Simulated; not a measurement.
**TiRh: the effect of functional**

The system is TiRh.

```xyz
2
Lattice="3.1358 0.0000 0.0000 0.0000 3.1358 0.0000 0.0000 0.0000 3.1358" Properties=species:S:1:pos:R:3 pbc="T T T"
Rh    0.0000    0.0000    0.0000
Ti    1.5679    1.5679    1.5679
```

The cell comes from a database or a generator and needn't be the stable form of this composition.

The cell isn't the ideal one: volume scaled by 1.02.

Alike in all runs:

| Property | Result |
| --- | --- |
| Program | unnamed code |
| Task | single point |
| Potentials or basis | built-in PAW |
| k mesh | 9 × 9 × 9 |
| Occupations | fermi-dirac, width 0.05 eV |
| Spin | no spin polarisation |

```tsv
functional	cutoff	pressure (GPa)
LDA	420 eV (not typed: the program's choice for these potentials)	?
PBEsol	420 eV (not typed: the program's choice for these potentials)	-11.2
r2SCAN	500 eV (not typed: the program's choice for these potentials)	-8.0
```

Problem. What does the run with functional LDA give?

Solution. Pressure -16.1 GPa.

Caveats: the PAW data sets come from PBE, with cores solved anew for the run's functional, which leaves a small shift of forces and pressure.

Runs at the PBE level aren't shown here.

Wall time of the runs with 2 atoms in the input: LDA single point, 1.9 s; PBEsol single point, 2.6 s; r2SCAN single point, 5 s. They ran on 2 threads of Intel Xeon at 2.5 GHz (Skylake/Cascade Lake). The times give a sense of scale, and aren't a controlled comparison. The hosts were shared with other jobs. The program was a development build.
